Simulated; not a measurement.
Wanted: the native input for a run.

* Task: band structure
* Functional: r2SCAN
* Potentials or basis: built-in PAW
* Cutoff: 500 eV (not typed: the program's choice for these potentials)
* k mesh: 6 × 6 × 3
* Occupations: fermi-dirac, width 0.05 eV
* Spin: spin-orbit coupling, no magnetisation
* Path: [["G", "M", "K", "G", "A", "L", "H", "A"], ["L", "M"], ["K", "H"]]
* Points for each segment of the path: 14

NbTe2:

```
CELL_PARAMETERS angstrom
3.72046 0.00000 0.00000
-1.86023 3.22202 0.00000
0.00000 0.00000 7.14827
ATOMIC_POSITIONS crystal
Te 0.33333 0.66667 0.25437
Te 0.66667 0.33333 0.74563
Nb 0.00000 0.00000 0.00000
```

Measurements of this composition are mostly on another form, of space group No. 12.

The input as run:

input.yaml

```yaml
crystal:
  lattice:
    - [3.7204640793, 0.0, 0.0]
    - [-1.8602320396, 3.2220164065, 0.0]
    - [0.0, 0.0, 7.1482664684]
  atoms:
    - { symbol: Te, position: [0.3333333333, 0.6666666667, 0.25436777] }
    - { symbol: Te, position: [0.6666666667, 0.3333333333, 0.74563223] }
    - { symbol: Nb, position: [0.0, 0.0, 0.0] }
hamiltonian:
  xc: r2scan
  pseudopotentials: { kind: paw_fr }
magnetization:
  noncollinear: true
  spin_orbit: true
kpoints:
  mp_grid: { grid: [6, 6, 3] }
  band_path:
    path:
      - [[0.0, 0.0, 0.0], [0.5, 0.0, 0.0], [0.3333333333, 0.3333333333, 0.0], [0.0, 0.0, 0.0], [0.0, 0.0, 0.5], [0.5, 0.0, 0.5], [0.3333333333, 0.3333333333, 0.5], [0.0, 0.0, 0.5]]
      - [[0.5, 0.0, 0.5], [0.5, 0.0, 0.0]]
      - [[0.3333333333, 0.3333333333, 0.0], [0.3333333333, 0.3333333333, 0.5]]
    npoints: 14
scf:
  occupations: { method: fermi_dirac, width: 0.05 }
  n_extra_bands: 7
output:
  forces: true
  stress: true
  eigenvalues: true
  fatbands: true
```

Potentials or basis: built-in PAW.

Run with:

```console
$ dft run input.yaml --threads 2 --pin off --max-ram 5632MiB --backend cpu --events-out ev --progress --plain --runs-dir out
```

It gave:

The pressure is -0.6 GPa, the largest force is 0.083 eV/Å and the band gap on the k mesh is none (metal or under the smearing width).

Caveat: the PAW data sets come from PBE, with cores solved anew for the run's functional, which leaves a small shift of forces and pressure.

Wall time 5.6 min on 2 threads of AMD EPYC (Zen 3), on a shared host, peak memory 1.1 GiB.
